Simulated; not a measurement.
What internal relaxation does to the elastic constants of Al3Cu2

The calculation used an electronic-structure code, DFT PBE, scalar-relativistic, plane waves, PAW. Cutoff 420 eV, 12×12×8 k-points (Γ-centred), Fermi-Dirac smearing of 0.15 eV. No spin polarisation.

The cell, relaxed at this level:
```
CELL_PARAMETERS angstrom
4.14492 0.00000 0.00000
-2.07246 3.58961 0.00000
0.00000 0.00000 5.04735
ATOMIC_POSITIONS crystal
Al 0.00000 0.00000 0.00000
Al 0.33333 0.66667 0.35147
Al 0.66667 0.33333 0.64853
Cu 0.33333 0.66667 0.84073
Cu 0.66667 0.33333 0.15927
```

In a metal, frequencies and elastic constants depend on the k mesh and the smearing, soft modes and shear constants most.

Clamped-ion constants (GPa, Voigt order; atoms follow the strain homogeneously):
```
190.8  64.2  45.7  20.5   0.0   0.0
 64.2 190.8  45.7 -20.5   0.0   0.0
 45.8  45.8 213.5   0.0   0.0   0.0
 20.6 -20.6   0.0  39.6   0.0   0.0
  0.0   0.0   0.0   0.0  39.6  20.6
  0.0   0.0   0.0   0.0  20.5  63.3
```

What are the constants once the atoms relax in each strained cell?

Answers

```
170.6  81.8  49.2  21.6   0.0   0.0
 81.8 170.6  49.2 -21.6   0.0   0.0
 49.2  49.2 202.5   0.0   0.0   0.0
 21.6 -21.6   0.0  38.5   0.0   0.0
  0.0   0.0   0.0   0.0  38.5  21.6
  0.0   0.0   0.0   0.0  21.6  44.4
```
The Voigt shear modulus goes from 57.8 to 48.5 GPa and the Voigt bulk modulus from 100.7 to 100.4 GPa. Relaxation subtracts ΛᵀK⁻¹Λ/V, with Λ the forces that a strain puts on the atoms and K the zone-centre force constants. At a stable cell this can only lower the diagonal constants, and it acts only for strains that share their symmetry with an optical mode; elsewhere, and where the coupling is weak, the constants hardly move.

Of two timed runs behind this (PBE elastic-constant; inputs of 5 atoms), the shorter took 4.5 min of wall time and the longer 23 min, on one thread of Arm Neoverse V1. Launch command: `dft run input.yaml --threads 1 --pin off --max-ram 3072MiB --backend cpu --events-out ev --progress --plain --runs-dir out`. The hosts were shared, so the times are rough. The program was a development build.
